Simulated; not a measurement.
## Li3BrO: single run

input.yaml:

```yaml
crystal:
  lattice:
    - [4.088872, 0.0, 0.0]
    - [0.0, 4.088872, 0.0]
    - [0.0, 0.0, 4.088872]
  atoms:
    - { symbol: Li, position: [0.5, 0.0, 0.0] }
    - { symbol: Li, position: [0.0, 0.5, 0.0] }
    - { symbol: Li, position: [0.0, 0.0, 0.5] }
    - { symbol: Br, position: [0.5, 0.5, 0.5] }
    - { symbol: O, position: [0.0, 0.0, 0.0] }
  symmetry: { tolerance: 0.0003 }
kpoints:
  mp_grid: { grid: [5, 5, 5], shift: [0, 0, 0] }
magnetization:
  spin_polarized: false
scf:
  occupations: { method: fermi_dirac, width: 0.01 }
hamiltonian:
  pseudopotentials: { kind: paw }
  xc: lda
basis:
  ecutwfc: 420
output:
  forces: true
  stress: true
  eigenvalues: true
```

The command:

```bash
dft run input.yaml --threads 1 --pin off --max-ram 2560MiB --backend cpu --events-out ev --progress --plain --runs-dir out
```

Origin of the cell: a database entry, scaled a little.

Output (shortened):

```
SCF iter   1: F=—  HF=-3860.218910 eV  Δρ=1.04e-2  dr2=6.66e-2
SCF iter   2: F=—  HF=-3860.195665 eV  Δρ=5.32e-3  dr2=1.04e-2  defer=9
SCF iter   3: F=—  HF=-3860.191611 eV  Δρ=1.93e-3  dr2=2.18e-3
SCF iter   4: F=—  HF=-3860.190847 eV  Δρ=8.32e-4  dr2=3.97e-4
SCF iter   5: F=—  HF=-3860.190697 eV  Δρ=1.66e-4  dr2=1.80e-5
SCF iter   6: F=—  HF=-3860.190691 eV  Δρ=1.68e-5  dr2=1.97e-7
SCF iter   7: F=-3860.190691 eV  HF=-3860.190691 eV  Δρ=1.48e-6  dr2=1.50e-9
SCF 1 converged in 7 iterations: F = -3860.190691 eV  dr2 = 1.50e-9
SCF converged after 7 iterations
Free energy (F): -3860.190691 eV
Harris-Foulkes:  -3860.190691 eV  (|F-HF|=2.78e-10)
Internal energy: -3860.190691 eV  (E = F + TS)
E sigma→0 (E₀):  -3860.190691 eV
Fermi energy:    4.590477 eV
--- Per-component energies (eV) ---
  E_band       = -276.387792
  E_kinetic    = 373.344627
  E_local      = -942.806659  (includes V_loc(G=0)·N_el)
  E_nonlocal   = 22.590829
  E_hartree    = 297.426181
  E_xc         = -367.056322
  E_vxc        = -241.520054  (∫ρ·V_xc dr)
  E_paw        = -2362.954374  (= ΣΔE_a)
  E_vpaw       = -82.851488  (= ΣTr[D̂ρ^β])
  E_aug_tail   = 0.002560  (compensation charges beyond the density's cutoff)
  E_ewald      = -881.040965
  E_core_change = 0.303433  (= ΣΔE_core)
  E_smearing   = -0.000000  (= −TS)
  Σ components = -3860.190691   (vs F -3860.190691, Δ=0.00e0)
--- Forces (eV/Å), atoms counted from 1 ---
  atom   1  Li    -0.000000    -0.000000     0.000000
  atom   2  Li     0.000000    -0.000000     0.000000
  atom   3  Li     0.000000    -0.000000    -0.000000
  atom   4  Br    -0.000000     0.000000    -0.000000
  atom   5  O     -0.000000     0.000000    -0.000000
  max |Σ_I F_I| component: 0.0 eV/Å
--- Stress (GPa, compression-positive) ---
       -7.046793      -0.000000       0.000000
       -0.000000      -7.046793       0.000000
        0.000000      -0.000000      -7.046793
  P = ⅓ Tr σ = -7.0468 GPa (-70.468 kbar)
```

Time: 0.57 s on 1 thread of Intel(R) Xeon(R) 6975P-C (Granite Rapids) (shared host), peak memory 0.34 GiB, from the program's own first density.
